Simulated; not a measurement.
# MgNi$_{3}$C: experiment and calculation

**Measured values to compare with.**

“Vacancies, disorder-induced smearing of the electronic structure, and its implications for the superconductivity of anti-perovskite MgC0.93Ni2.85”, 2017, arxiv:1708.09629 reports, for a bulk crystal of MgNi3C at 100 K: lattice constant a 3.8008 ± 0.0002 Å.

How close the calculation comes is told below.

Method: DFT PBEsol, scalar-relativistic, plane waves, PAW.

Settings: cutoff 420 eV, Γ-centred mesh 10×10×10 on the computed 5-atom cell, Gaussian smearing of 0.10 eV; no spin polarisation.

Relaxed structure, symmetry kept:

```cif
data_structure
_symmetry_space_group_name_H-M 'Pm-3m'
_symmetry_Int_Tables_number 221
_cell_length_a 3.7722
_cell_length_b 3.7722
_cell_length_c 3.7722
_cell_angle_alpha 90.000
_cell_angle_beta 90.000
_cell_angle_gamma 90.000
_cell_volume 53.68
loop_
_atom_site_label
_atom_site_type_symbol
_atom_site_symmetry_multiplicity
_atom_site_Wyckoff_symbol
_atom_site_fract_x
_atom_site_fract_y
_atom_site_fract_z
_atom_site_occupancy
Mg1 Mg 1 a 0.00000 0.00000 0.00000 1
Ni1 Ni 3 c 0.00000 0.50000 0.50000 1
C1 C 1 b 0.50000 0.50000 0.50000 1
```

| Quantity | Value |
| --- | --- |
| Space group | Pm-3m (No. 221) |
| Volume per atom | 72.4 bohr³ |
| Formation energy from the elements' standard states (uncorrected) | -0.165 eV/atom |
| Kohn–Sham band gap | none (metal) |
| Density of states at the Fermi level | 3.77 states/eV per cell |
| Löwdin character within 0.5 eV of the Fermi level | Ni 3d 70 %, C 2p 16 %, Ni 4s 7 %, unprojected 6 % |
| Bulk modulus | 192 GPa |
| Its pressure derivative | 4.4 |

A ferromagnetic start lost its moments in a first run, so spin was left out; other magnetic orders weren't tried.

Against the measured lattice constant a of MgNi3C, 3.8008 Å (100 K; the paper above), the calculated 3.772 Å is off by -0.8 %. 2 values of this kind are on record (3.8008 to 3.806 Å); this one was drawn at random, those with a stated uncertainty first. The calculation is for 0 K without zero-point motion.

Cost: 6 runs of about 2.2 core-minutes in all, on Arm Neoverse V2 (shared hosts).